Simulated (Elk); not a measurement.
# Pd (Im-3m) in Elk: a series of runs

The runs below take Pd through band structure, with TB-mBJ.

Program: Elk 11.2.3 (patched build). These are calculated values, not measurements. Logs are shortened: lines on timing, memory, paths and dates and some standing lists are left out, and cuts for length are marked.

## (1) The structure

It takes space group Im-3m (No. 229, cubic). The conventional cell has a = 3.145 Å, b = 3.145 Å, c = 3.145 Å, α = 90.00°, β = 90.00°, γ = 90.00°. Around Pd (site symmetry m-3m) lie 8 Pd at 2.72 Å.

This isn't the form of Pd at room conditions, which is fcc.

## (2) Band structure, TB-mBJ

File elk.in:

```
tasks
  0
  21
  33
  43
  53

xctype
  100 208 12

rgkmax
  8.0

gmaxvr
  14.0

lmaxapw
  9

lmaxo
  8

nrmtscf
  1.5

nempty
  8

epsengy
  1e-05

maxscl
  80

stype
  3

swidth
  0.001837466

mixtype
  1

beta0
  0.15

metagga
  .true.

plot1d
  6 80
  0.0 0.0 0.0
  0.5 -0.5 0.5
  0.0 0.0 0.5
  0.0 0.0 0.0
  0.25 0.25 0.25
  0.5 -0.5 0.5

plot3d
  0 0 0
  1 0 0
  0 1 0
  0 0 1
  14 14 14

tshift
  .false.

sppath
  './'

avec
  -2.97118048095 2.97118048095 2.97118048095
  2.97118048095 -2.97118048095 2.97118048095
  2.97118048095 2.97118048095 -2.97118048095

atoms
  1
  'Pd.in'
  1
  0.0000000000 0.0000000000 0.0000000000   0.000 0.000 0.000

ngridk
  8 8 8
```

File Pd.in:

```
 'Pd'                                       : spsymb
 'palladium'                                : spname
  -46.0000                                  : spzn
   193991.7927                              : spmass
  0.294884E-06    2.4600    40.2224    500    : rminsp, rmt, rmaxsp, nrmt
  14                                        : nstsp
   1   0   1   2.00000  T                   : nsp, lsp, ksp, occsp, spcore
   2   0   1   2.00000  T
   2   1   1   2.00000  T
   2   1   2   4.00000  T
   3   0   1   2.00000  T
   3   1   1   2.00000  T
   3   1   2   4.00000  T
   3   2   2   4.00000  T
   3   2   3   6.00000  T
   4   0   1   2.00000  F
   4   1   1   2.00000  F
   4   1   2   4.00000  F
   4   2   2   4.00000  F
   4   2   3   6.00000  F
   1                                        : apword
    0.1500   0  F                           : apwe0, apwdm, apwve
   0                                        : nlx
   6                                        : nlorb
   0   2                                    : lorbl, lorbord
    0.1500   0  F                           : lorbe0, lorbdm, lorbve
    0.1500   1  F
   1   2                                    : lorbl, lorbord
    0.1500   0  F                           : lorbe0, lorbdm, lorbve
    0.1500   1  F
   2   2                                    : lorbl, lorbord
    0.1500   0  F                           : lorbe0, lorbdm, lorbve
    0.1500   1  F
   0   2                                    : lorbl, lorbord
    0.1500   0  F                           : lorbe0, lorbdm, lorbve
   -3.1379   0  T
   1   2                                    : lorbl, lorbord
    0.1500   0  F                           : lorbe0, lorbdm, lorbve
   -1.8352   0  T
   2   2                                    : lorbl, lorbord
    0.1500   0  F                           : lorbe0, lorbdm, lorbve
   -0.1522   0  T
```

Potentials or basis: APW+lo.

Run with:

```bash
$ OMP_NUM_THREADS=2 elk
```

INFO.OUT:

```text
┌─────────────────────────┐
│ Elk code version 11.2.3 │
└─────────────────────────┘

All units are atomic (Hartree, Bohr, etc.)

┌─────────────────────────────────────────────────┐
│ Ground-state run starting from atomic densities │
└─────────────────────────────────────────────────┘

Lattice vectors :
  -2.971180481       2.971180481       2.971180481
   2.971180481      -2.971180481       2.971180481
   2.971180481       2.971180481      -2.971180481

Reciprocal lattice vectors :
  0.3637397443E-16   1.057355039       1.057355039
   1.057355039      0.3637397443E-16   1.057355039
   1.057355039       1.057355039      0.3637397443E-16

Unit cell volume      :    104.9172965
Brillouin zone volume :    2.364245188

Muffin-tin inner radius fraction :   0.1000000000E-01

Nuclei treated as point charges

Species : 1 (Pd)
 parameters loaded from : Pd.in
 name : palladium
 nuclear charge    :   -46.00000000
 electronic charge :    46.00000000
 atomic mass :    193991.7927
 muffin-tin radius :    2.460000000
 number of radial points in muffin-tin :   1497
 inner part over the whole radius :   0.9989097227E-02
 number on inner part of muffin-tin    :    987
 approximate nuclear radius :   0.8586907259E-04
 number of mesh points to nuclear radius :    361
 atomic positions (lattice), magnetic fields (Cartesian) :
  1 :   0.00000000  0.00000000  0.00000000    0.00000000  0.00000000  0.00000000

Total number of atoms per unit cell :    1
Total muffin-tin volume :    62.35825170
 ratio of muffin-tin to unit cell volume :   0.5943562574

Spin treatment :
 spin-unpolarised

Number of Bravais lattice symmetries :   48
Number of crystal symmetries         :   48
Crystal has inversion symmetry
Real symmetric eigensolver will be used

k-point grid :      8     8     8
k-point offset :    0.000000000       0.000000000       0.000000000
k-point set is reduced with full crystal symmetry group
Total number of k-points :       29

Muffin-tin radius times maximum |G+k| :    8.000000000
 using average radius
Maximum |G+k| for APW functions       :    3.252032520
Maximum (1/2)|G+k|²                   :    5.287857757
Maximum |G| for potential and density :    16.00000000
Constant for pseudocharge density :   10
 order of it for each species :   17
 order of it for pair densities of each species (exact exchange by exxq0 0: 19) :   13
Radial integration step length :    1

G-vector grid sizes :     27    27    27
Number of G-vectors :     7155

Maximum angular momentum used for
[... 47 lines left out ...]
 electron kinetic            :      5399.1371600437
 core electron kinetic       :      5165.0228609228
 Coulomb                     :     -10402.131278367
 Coulomb potential           :     -8155.2747913759
 nuclear-nuclear             :     -647.94262991236
 electron-nuclear            :     -11373.113419003
 Madelung                    :     -6324.4938826787
 xc potential                :     -477.18263307084
 exchange                    :      0.0000000000000
 correlation                 :      0.0000000000000
 electron entropic           :    -0.43896604826335E-11
 total energy                :     -5002.9941183229
[... 9 lines left out ...]
Charges :
 core                        :    28.00000000
 valence                     :    18.00000000
 interstitial                :   0.1165356243
 muffin-tins (core leakage)
  species : 1 (Pd)
   atom 1                    :    45.88346438     ( -0.6729516144E-07)
 total in muffin-tins        :    45.88346438
 total calculated charge     :    46.00008212
 total charge                :    46.00000000
 error                       :   0.8211853970E-04

Tran-Blaha '09 constant c :    1.829758218

┌─────────────────┐
│ Loop number : 2 │
└─────────────────┘

Energies :
 Fermi                       :    -0.26349721350778
 sum of occupied eigenvalues :     -3117.5775116625
 electron kinetic            :      5315.5383667681
 core electron kinetic       :      5127.0842599092
 Coulomb                     :     -10290.544098848
 Coulomb potential           :     -8138.9225302763
 nuclear-nuclear             :     -647.94262991236
 electron-nuclear            :     -11167.590123828
 Madelung                    :     -6221.0828337104
 xc potential                :     -294.19334815433
 exchange                    :      0.0000000000000
 correlation                 :      0.0000000000000
 electron entropic           :    -0.33237152181033E-08
 total energy                :     -4975.0057320837
[... 9 lines left out ...]
Charges :
 core                        :    28.00000000
 valence                     :    18.00000000
 interstitial                :   0.3840876233
 muffin-tins (core leakage)
  species : 1 (Pd)
   atom 1                    :    45.61591238     ( -0.6311752898E-07)
 total in muffin-tins        :    45.61591238
 total calculated charge     :    46.00014627
 total charge                :    46.00000000
 error                       :   0.1462735370E-03

Tran-Blaha '09 constant c :    1.591898012

RMS change in Kohn-Sham potential (target) :    724.1012835     (   1000000.000    )
Absolute change in total energy (target)   :    27.98838624     (  0.1000000000E-05)

[... 18 loops left out; their totals and residuals stand in TOTENERGY.OUT and RMSDVS.OUT ...]

┌──────────────────┐
│ Loop number : 21 │
└──────────────────┘

Energies :
 Fermi                       :     0.32395859209716
 sum of occupied eigenvalues :     -3019.3863193353
 electron kinetic            :      5276.2346023144
 core electron kinetic       :      5107.4571775036
 Coulomb                     :     -10178.815020954
 Coulomb potential           :     -8100.5579174937
 nuclear-nuclear             :     -647.94262991236
 electron-nuclear            :     -10982.117003623
 Madelung                    :     -6128.5360622068
 xc potential                :     -195.06300415608
 exchange                    :      0.0000000000000
 correlation                 :      0.0000000000000
 electron entropic           :    -0.47019437314873E-03
 total energy                :     -4902.5808888336
[... 9 lines left out ...]
Charges :
 core                        :    28.00000000
 valence                     :    18.00000000
 interstitial                :    1.138732431
 muffin-tins (core leakage)
  species : 1 (Pd)
   atom 1                    :    44.86126757     ( -0.5394327118E-07)
 total in muffin-tins        :    44.86126757
 total calculated charge     :    46.00017110
 total charge                :    46.00000000
 error                       :   0.1710988410E-03

Tran-Blaha '09 constant c :    1.299430632

RMS change in Kohn-Sham potential (target) :   0.3593950072E-03 (   1000000.000    )
Absolute change in total energy (target)   :   0.7328144420E-06 (  0.1000000000E-05)

Convergence targets achieved

┌──────────────────┐
│ Loop number : 22 │
└──────────────────┘

Energies :
 Fermi                       :     0.32395859425358
 sum of occupied eigenvalues :     -3019.3863188970
 electron kinetic            :      5276.2346019092
 core electron kinetic       :      5107.4571773735
 Coulomb                     :     -10178.815020261
 Coulomb potential           :     -8100.5579173298
 nuclear-nuclear             :     -647.94262991236
 electron-nuclear            :     -10982.117002397
 Madelung                    :     -6128.5360615961
 xc potential                :     -195.06300347646
 exchange                    :      0.0000000000000
 correlation                 :      0.0000000000000
 electron entropic           :    -0.47019437159852E-03
 total energy                :     -4902.5808885462
[... 9 lines left out ...]
Charges :
 core                        :    28.00000000
 valence                     :    18.00000000
 interstitial                :    1.138732438
 muffin-tins (core leakage)
  species : 1 (Pd)
   atom 1                    :    44.86126756     ( -0.5394291946E-07)
 total in muffin-tins        :    44.86126756
 total calculated charge     :    46.00017110
 total charge                :    46.00000000
 error                       :   0.1710988410E-03

Tran-Blaha '09 constant c :    1.299430630

┌──────────────────────────────┐
│ Self-consistent loop stopped │
└──────────────────────────────┘

Wrote STATE.OUT
```

stdout:

```text
┌─────────────────────────────────┐
│ Elk code version 11.2.3 started │
└─────────────────────────────────┘

Info(readinput): parameters set by metagga option
 lmaxi : 2
 gmaxvr :    16.00000000
 nrmtscf :    3.000000000
 msmgmt : 4
 epspot :    1000000.000
 epsengy :   0.1000000000E-05
 rminall :   0.1000000000E-04

┌──────────────────┐
│ Current task : 0 │
└──────────────────┘

┌───────────────────┐
│ Current task : 21 │
└───────────────────┘

Info(bandstr):
 Band structure plot written to BAND_Sss_Aaaaa.OUT
 for all species and atoms

 Columns in the file are :
  distance, eigenvalue, total atomic character, l character (l = 0...3)

 Fermi energy is at zero in plot

 Vertex location lines written to BANDLINES.OUT

┌───────────────────┐
│ Current task : 33 │
└───────────────────┘

Info(rhoplot): 3D density plot written to RHO3D.OUT

┌───────────────────┐
│ Current task : 43 │
└───────────────────┘

Info(potplot):
 3D Coulomb potential plot written to VCL3D.OUT
 3D exchange-correlation potential plot written to VXC3D.OUT

┌───────────────────┐
│ Current task : 53 │
└───────────────────┘

Info(elfplot): 3D ELF plot written to ELF3D.OUT

┌──────────────────┐
│ Elk code stopped │
└──────────────────┘
```

BANDLINES.OUT:

```text
0.000000000      -5.466431617
   0.000000000       4.055950531

   1.057355039      -5.466431617
   1.057355039       4.055950531

   1.805017957      -5.466431617
   1.805017957       4.055950531

   2.552680876      -5.466431617
   2.552680876       4.055950531

   3.468377200      -5.466431617
   3.468377200       4.055950531

   4.384073525      -5.466431617
   4.384073525       4.055950531
```

It took 42 s on 2 threads of Arm Neoverse V2, shared host; peak memory 0.1 GiB.

What came out:

```
Band gap along the path              : none (metal or under the smearing width)
Density of states at the Fermi level : 1.69 states/eV per cell
```

Levels at the corners of the path, in eV from the Fermi level:
| point | band 6 | band 7 | band 8 | band 9 | band 10 | band 11 | band 12 | band 13 |
| --- | --- | --- | --- | --- | --- | --- | --- | --- |
| Γ | -2.58 | -2.58 | -2.58 | -1.04 | -1.04 | 22.07 | 22.07 | 22.07 |
| H | -4.68 | 0.17 | 0.17 | 0.17 | 10.33 | 10.33 | 10.33 | 17.56 |
| N | -3.62 | -1.03 | -0.84 | 0.51 | 2.55 | 8.15 | 16.70 | 19.13 |
| Γ | -2.58 | -2.58 | -2.58 | -1.04 | -1.04 | 22.07 | 22.07 | 22.07 |
| P | -3.01 | -3.01 | -0.81 | -0.81 | 9.70 | 9.97 | 9.97 | 9.97 |
| H | -4.68 | 0.17 | 0.17 | 0.17 | 10.33 | 10.33 | 10.33 | 17.56 |

Caveat: this is a model potential without an energy functional, so only levels have meaning.

## (3) Band structure, TB-mBJ, spin-orbit coupling, no magnetisation

Changes to elk.in since step 2:

```diff
@@ -26,3 +26,3 @@
 nempty
-  8
+  12
 
@@ -39,2 +39,8 @@
   0.001837466
+
+spinorb
+  .true.
+
+cmagz
+  .true.
```

Pd.in is that of step 2.

Potentials or basis: APW+lo.

Run with:

```bash
$ OMP_NUM_THREADS=2 elk
```

INFO.OUT:

```text
┌─────────────────────────┐
│ Elk code version 11.2.3 │
└─────────────────────────┘

All units are atomic (Hartree, Bohr, etc.)

┌─────────────────────────────────────────────────┐
│ Ground-state run starting from atomic densities │
└─────────────────────────────────────────────────┘

Lattice vectors :
  -2.971180481       2.971180481       2.971180481
   2.971180481      -2.971180481       2.971180481
   2.971180481       2.971180481      -2.971180481

Reciprocal lattice vectors :
  0.3637397443E-16   1.057355039       1.057355039
   1.057355039      0.3637397443E-16   1.057355039
   1.057355039       1.057355039      0.3637397443E-16

Unit cell volume      :    104.9172965
Brillouin zone volume :    2.364245188

[... 220 lines left out ...]
 external B-field            :      0.0000000000000
 exchange                    :      0.0000000000000
 correlation                 :      0.0000000000000
 electron entropic           :    -0.47698430028982E-03
[... 23 lines left out ...]
Moments :
 interstitial                :  -0.1295621646E-24
 muffin-tins
  species : 1 (Pd)
   atom 1                    :  -0.3173698695E-24
 total in muffin-tins        :  -0.3173698695E-24
 total moment                :  -0.4469320341E-24

Tran-Blaha '09 constant c :    1.299149530

RMS change in Kohn-Sham potential (target) :   0.6874272674E-03 (   1000000.000    )
Absolute change in total energy (target)   :   0.8488223102E-07 (  0.1000000000E-05)

Convergence targets achieved

┌──────────────────┐
│ Loop number : 22 │
└──────────────────┘

Energies :
 Fermi                       :     0.32407906329675
 sum of occupied eigenvalues :     -3019.4176072045
 electron kinetic            :      5276.2135171249
 core electron kinetic       :      5107.4526374696
 Coulomb                     :     -10178.799437864
 Coulomb potential           :     -8100.5702946183
 nuclear-nuclear             :     -647.94262991236
 electron-nuclear            :     -10982.070542087
 Madelung                    :     -6128.5142905549
 xc potential                :     -195.06082971106
 xc effective B-field        :    -0.40208834937842E-10
 external B-field            :      0.0000000000000
 exchange                    :      0.0000000000000
 correlation                 :      0.0000000000000
 electron entropic           :    -0.47698429750878E-03
[... 23 lines left out ...]
Moments :
 interstitial                :  -0.5170572796E-24
 muffin-tins
  species : 1 (Pd)
   atom 1                    :   0.4243088655E-24
 total in muffin-tins        :   0.4243088655E-24
 total moment                :  -0.9274841408E-25

Tran-Blaha '09 constant c :    1.299149528

┌──────────────────────────────┐
│ Self-consistent loop stopped │
└──────────────────────────────┘

Wrote STATE.OUT
```

BANDLINES.OUT:

```text
0.000000000      -5.683507403
   0.000000000       4.704842258

   1.057355039      -5.683507403
   1.057355039       4.704842258

   1.805017957      -5.683507403
   1.805017957       4.704842258

   2.552680876      -5.683507403
   2.552680876       4.704842258

   3.468377200      -5.683507403
   3.468377200       4.704842258

   4.384073525      -5.683507403
   4.384073525       4.704842258
```

Run time: 2.8 min. Hardware: 2 threads of Arm Neoverse V2, shared host; peak memory 0.26 GiB.

What came out:

* Band gap along the path: none (metal or under the smearing width)
* Density of states at the Fermi level: 1.71 states/eV per cell

Levels at the corners of the path, in eV from the Fermi level:
```
point  band 16  band 17  band 18  band 19  band 20  band 21
    Γ    -2.42    -1.02    -1.02    -1.02    -1.02    22.06
    H     0.05     0.38     0.38     9.87     9.87    10.57
    N    -0.81     0.51     0.51     2.55     2.55     8.14
    Γ    -2.42    -1.02    -1.02    -1.02    -1.02    22.06
    P    -0.81    -0.81    -0.81     9.69     9.69     9.78
    H     0.05     0.38     0.38     9.87     9.87    10.57
```

Caveat: this is a model potential without an energy functional, so only levels have meaning; spin-orbit coupling enters by a second variation, which tends to give splittings of heavy p shells too low and no reliable volumes.
